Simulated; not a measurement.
Debugging a convergence test of the k-point mesh of LaHg₂, space group P6/mmm (unnamed code through its Python package).

Run as a notebook:

In [1]:
```python
from dataclasses import dataclass

import dft
import pandas as pd
```

In [2]:
```python
@dataclass(frozen=True)
class Settings:
    functional: str = "pbesol"
    ecut: int = 470
    occupations: str = "fermi_dirac"
    width_ev: float = 0.1
```

In [3]:
```python
settings = Settings()
```

In [4]:
```python
lattice = dft.Lattice.of(
    [4.958, 0.0, 0.0],
    [-2.479, 4.293754, 0.0],
    [0.0, 0.0, 3.64],
)
sites = [
    ("La", [0.0, 0.0, 0.0]),
    ("Hg", [1 / 3, 2 / 3, 0.5]),
    ("Hg", [2 / 3, 1 / 3, 0.5]),
]
xtal = dft.Crystal(lattice=lattice)
for symbol, position in sites:
    xtal = xtal.atom(symbol, position)

model = xtal.calculation()
model = model.functional(settings.functional)
model = model.basis(settings.ecut)
model = model.occupations(settings.occupations, width=settings.width_ev)
model = model.stress()
```

In [5]:
```python
rows = []
for value in [0.9, 0.7, 0.55, 0.45, 0.35]:
    r = model.kpoints(spacing=value).run(threads=1).report
    rows.append((value, r["free_energy_ev"] / len(r["lattice"]["sites"]), r.n_iterations, sum(r["stress_gpa"][i][i] for i in range(3)) / 3, r["n_kpoints"]))
```
```text
Traceback (most recent call last):
  File "<cell 5>", line 4, in <module>
    rows.append((value, r["free_energy_ev"] / len(r["lattice"]["sites"]), r.n_iterations, sum(r["stress_gpa"][i][i] for i in range(3)) / 3, r["n_kpoints"]))
                                                                          ^^^^^^^^^^^^^^
AttributeError: 'dict' object has no attribute 'n_iterations'
```

Find the fault and give the corrected session.

The fault: the report is a dict and is read by key. The change:

```diff
--- before
+++ after
@@
     r = model.kpoints(spacing=value).run(threads=1).report
-    rows.append((value, r["free_energy_ev"] / len(r["lattice"]["sites"]), r.n_iterations, sum(r["stress_gpa"][i][i] for i in range(3)) / 3, r["n_kpoints"]))
+    rows.append((value, r["free_energy_ev"] / len(r["lattice"]["sites"]), r["n_iterations"], sum(r["stress_gpa"][i][i] for i in range(3)) / 3, r["n_kpoints"]))
```

Run as a notebook:

(earlier cells as before)

**Cell 5**
```python
rows = []
for value in [0.9, 0.7, 0.55, 0.45, 0.35]:
    r = model.kpoints(spacing=value).run(threads=1).report
    rows.append((value, r["free_energy_ev"] / len(r["lattice"]["sites"]), r["n_iterations"], sum(r["stress_gpa"][i][i] for i in range(3)) / 3, r["n_kpoints"]))
```

**Cell 6**
```python
table = pd.DataFrame(rows, columns=["spacing (1/A)", "F/atom (eV)", "iterations", "P (GPa)", "k-points"])
table.round(5)
```
Output:
```text
   spacing (1/A)  F/atom (eV)  iterations  P (GPa)  k-points
0           0.90 -11166.37811           7 -1.36690         4
1           0.70 -11166.28215           6  0.24642         6
2           0.55 -11166.34507           6 -1.04648         9
3           0.45 -11166.36793           6 -1.02052        12
4           0.35 -11166.36300           6 -0.65361        15
```

**Cell 7**
```python
for row in rows[:-1]:
    shift = 1000 * (row[1] - rows[-1][1])
    print(f"{row[0]}: {shift:+.2f} meV/atom" + ("  (within 1 meV)" if abs(shift) < 1 else ""))
```
Output:
```text
0.9: -15.10 meV/atom
0.7: +80.86 meV/atom
0.55: +17.93 meV/atom
0.45: -4.93 meV/atom
```

Notes:
- Pressure is positive in compression.
- Spin-orbit coupling, which matters for elements this heavy, is left out.
- The structure is a deposited one; some such entries were measured under pressure or heat, so a shift against it needn't be the functional's error alone.
- Shifts are counted from the finest mesh, which is itself no proven limit.
- It ran for 8.2 s on 1 thread of Arm Neoverse V2 (shared host), peak memory 0.47 GiB.
